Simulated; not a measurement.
Molecular dynamics on a 1×2×2 supercell (32 atoms) of RuSi (P2_13), relaxed with r2SCAN. Forces come from PBE: constant energy and volume (NVE), velocities drawn at 1000 K, steps of 2 fs. Classical nuclei, no spin polarisation; a few dozen steps show the first response, not equilibrium.

```yaml
crystal:
  lattice:
    - [4.7048235951, 0.0, 0.0]
    - [0.0, 9.4096471902, 0.0]
    - [0.0, 0.0, 9.4096471902]
  atoms:
    - { symbol: Si, position: [0.1624240179, 0.1687879911, 0.3312120089] }
    - { symbol: Si, position: [0.3375759821, 0.3312120089, 0.0812120089] }
    - { symbol: Si, position: [0.6624240179, 0.0812120089, 0.1687879911] }
    - { symbol: Si, position: [0.8375759821, 0.4187879911, 0.4187879911] }
    - { symbol: Ru, position: [0.8705990384, 0.3147004808, 0.1852995192] }
    - { symbol: Ru, position: [0.6294009616, 0.1852995192, 0.4352995192] }
    - { symbol: Ru, position: [0.3705990384, 0.4352995192, 0.3147004808] }
    - { symbol: Ru, position: [0.1294009616, 0.0647004808, 0.0647004808] }
    - { symbol: Si, position: [0.1624240179, 0.1687879911, 0.8312120089] }
    - { symbol: Si, position: [0.3375759821, 0.3312120089, 0.5812120089] }
    - { symbol: Si, position: [0.6624240179, 0.0812120089, 0.6687879911] }
    - { symbol: Si, position: [0.8375759821, 0.4187879911, 0.9187879911] }
    - { symbol: Ru, position: [0.8705990384, 0.3147004808, 0.6852995192] }
    - { symbol: Ru, position: [0.6294009616, 0.1852995192, 0.9352995192] }
    - { symbol: Ru, position: [0.3705990384, 0.4352995192, 0.8147004808] }
    - { symbol: Ru, position: [0.1294009616, 0.0647004808, 0.5647004808] }
    - { symbol: Si, position: [0.1624240179, 0.6687879911, 0.3312120089] }
    - { symbol: Si, position: [0.3375759821, 0.8312120089, 0.0812120089] }
    - { symbol: Si, position: [0.6624240179, 0.5812120089, 0.1687879911] }
    - { symbol: Si, position: [0.8375759821, 0.9187879911, 0.4187879911] }
    - { symbol: Ru, position: [0.8705990384, 0.8147004808, 0.1852995192] }
    - { symbol: Ru, position: [0.6294009616, 0.6852995192, 0.4352995192] }
    - { symbol: Ru, position: [0.3705990384, 0.9352995192, 0.3147004808] }
    - { symbol: Ru, position: [0.1294009616, 0.5647004808, 0.0647004808] }
    - { symbol: Si, position: [0.1624240179, 0.6687879911, 0.8312120089] }
    - { symbol: Si, position: [0.3375759821, 0.8312120089, 0.5812120089] }
    - { symbol: Si, position: [0.6624240179, 0.5812120089, 0.6687879911] }
    - { symbol: Si, position: [0.8375759821, 0.9187879911, 0.9187879911] }
    - { symbol: Ru, position: [0.8705990384, 0.8147004808, 0.6852995192] }
    - { symbol: Ru, position: [0.6294009616, 0.6852995192, 0.9352995192] }
    - { symbol: Ru, position: [0.3705990384, 0.9352995192, 0.8147004808] }
    - { symbol: Ru, position: [0.1294009616, 0.5647004808, 0.5647004808] }
kpoints:
  mp_grid: { grid: [4, 2, 2] }
hamiltonian:
  xc: pbe
scf:
  occupations: { method: fermi_dirac, width: 0.086 }
md:
  ensemble: nve
  temperature: 1000
  timestep: 2.0
  n_steps: 30
  initial_velocities: maxwell_boltzmann
  seed: 5877
```

Command: `dft run input.yaml --threads 4 --pin off --max-ram 5529MiB --backend cpu --events-out ev --progress --plain --runs-dir out`. It took 3.5 min on 4 threads of Intel(R) Xeon(R) Platinum 8488C (Sapphire Rapids), with other jobs on the host; peak host memory 2.4 GiB.

```
step  t (fs)  T (K)  free energy F from step 0 (meV/atom)  kinetic energy (meV/atom)  largest force (eV/Å)
   0       0   1000                                   0.0                      125.2                  0.12
   1       2    988                                   1.5                      123.8                  0.46
   2       4    955                                   5.7                      119.5                  0.98
   3       6    901                                  12.4                      112.8                  1.52
   4       8    831                                  21.2                      104.1                  2.04
   5      10    750                                  31.4                       94.0                  2.53
   6      12    664                                  42.2                       83.2                  2.95
   7      14    579                                  52.9                       72.5                  3.28
   8      16    501                                  62.8                       62.7                  3.49
   9      18    434                                  71.1                       54.4                  3.57
  10      20    383                                  77.6                       47.9                  3.50
  11      22    347                                  82.0                       43.5                  3.28
  12      24    328                                  84.5                       41.0                  3.15
  13      26    322                                  85.2                       40.3                  3.13
  14      28    325                                  84.7                       40.7                  3.07
  15      30    335                                  83.5                       41.9                  2.97
  16      32    347                                  82.0                       43.4                  2.85
  17      34    358                                  80.6                       44.8                  2.70
  18      36    366                                  79.6                       45.8                  2.72
  19      38    369                                  79.1                       46.2                  2.80
  20      40    369                                  79.2                       46.2                  2.86
  21      42    365                                  79.6                       45.7                  2.90
  22      44    361                                  80.2                       45.2                  2.92
  23      46    357                                  80.7                       44.7                  2.99
  24      48    357                                  80.7                       44.7                  3.11
  25      50    362                                  80.1                       45.4                  3.13
  26      52    374                                  78.6                       46.8                  3.05
  27      54    392                                  76.3                       49.1                  2.87
  28      56    416                                  73.3                       52.1                  2.64
  29      58    444                                  69.8                       55.7                  2.51
  30      60    475                                  66.0                       59.4                  2.37
```

The temperature starts at 1000 K, is lowest at step 13 (322 K, 26 fs) and ends at 475 K. The atoms start on their lattice sites with kinetic energy alone, so much of it first passes into potential energy. The conserved energy stays within 0.30 meV an atom. By the last step the atoms have moved 0.14 Å in the root mean square, the drift of the whole cell taken out, 0.22 Å at most.

Positions (Å) and forces (eV/Å) at step 30:
```
Si   0.806   1.461   3.128    -1.048   0.918  -1.354
Si   1.598   3.010   0.685    -1.031   1.257   1.290
Si   3.172   0.680   1.701     0.367   0.327  -0.610
Si   3.850   3.931   3.927     0.478   1.221   0.490
Ru   4.060   2.959   1.824     1.033  -0.414  -1.071
Ru   2.891   1.827   4.024     0.373  -0.963   0.918
Ru   1.676   4.198   2.871     0.458  -2.166   0.840
Ru   0.779   0.674   0.665    -1.232  -1.029   0.342
Si   0.835   1.596   7.849    -0.298   0.476  -0.233
Si   1.525   3.095   5.473    -0.183   0.597  -0.302
Si   3.027   0.882   6.202     0.242  -0.855   0.372
Si   3.859   3.943   8.600     0.523   0.174   0.158
Ru   4.025   2.956   6.445     0.309   0.397  -0.005
Ru   3.089   1.785   8.914    -0.107  -1.370  -1.519
Ru   1.671   4.064   7.651     0.093  -0.402  -0.109
Ru   0.539   0.694   5.278     0.689  -1.308   0.856
Si   0.849   6.267   3.109    -1.214   1.433  -0.319
Si   1.663   7.772   0.674    -0.961   0.877   1.134
Si   3.037   5.359   1.412     0.195   0.387   0.881
Si   4.064   8.458   3.911     0.367   1.042   0.128
Ru   4.045   7.581   1.590     0.997   0.413   1.096
Ru   2.995   6.435   4.177    -0.350  -0.619  -0.191
Ru   1.825   8.656   3.045    -0.890   0.535  -0.703
Ru   0.519   5.229   0.559     0.599   0.235  -0.108
Si   0.647   6.223   7.832     0.535  -0.002  -0.201
Si   1.680   7.886   5.522    -0.238  -0.091  -0.149
Si   3.065   5.567   6.358    -0.025  -0.557  -0.069
Si   4.018   8.686   8.677     0.420   0.186   1.107
Ru   4.214   7.759   6.581    -0.630  -0.375  -2.051
Ru   2.867   6.394   8.719     0.842  -0.160  -0.716
Ru   1.901   8.868   7.689    -1.378   0.239  -0.320
Ru   0.527   5.326   5.306     1.067  -0.402   0.417
```
